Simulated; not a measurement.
**Two runs on LiHg**

The cell is COD entry 9008816, as deposited and not checked against the literature; nothing was relaxed. The listed cell was then made from it by scaling, straining or moving an atom.

First run: DFT, PBE, all-electron LAPW, scalar-relativistic.

Command: `dft run input.yaml --threads 1 --pin off --max-ram 2048MiB --backend cpu --events-out ev --progress --plain --runs-dir out` The run took 11 s on 1 thread of AMD EPYC 9R14 (Zen 4), on a shared host.

```yaml
crystal:
  lattice:
    - [3.3408948248, 0.0, 0.0]
    - [0.0, 3.3408948248, 0.0]
    - [0.0, 0.0, 3.3408948248]
  atoms:
    - { symbol: Li, position: [0.0, 0.0, 0.0] }
    - { symbol: Hg, position: [0.5, 0.5, 0.5] }
kpoints:
  mp_grid: { grid: [12, 12, 12] }
scf:
  occupations: { method: fermi_dirac, width: 0.05 }
hamiltonian:
  xc: pbe
  pseudopotentials: { kind: all_electron, lapw: { basis_error: 0.00025 } }
output:
  forces: true
  stress: true
  eigenvalues: true
```

Result: converged; pressure -0.07 GPa; 9 SCF iterations.

Spin–orbit coupling is left out, though it moves levels of the heavy atoms by tenths of an eV or more.

The input is then changed:

```diff
@@ -8,5 +8,5 @@
     - { symbol: Hg, position: [0.5, 0.5, 0.5] }
 kpoints:
-  mp_grid: { grid: [12, 12, 12] }
+  mp_grid: { grid: [4, 4, 4] }
 scf:
   occupations: { method: fermi_dirac, width: 0.05 }
```

(1) Predict the outcome of the changed run.

Answers

(1) It converged; energy at zero smearing -95.8 meV/atom from the first run; pressure 0.24 GPa; 7 SCF iterations.
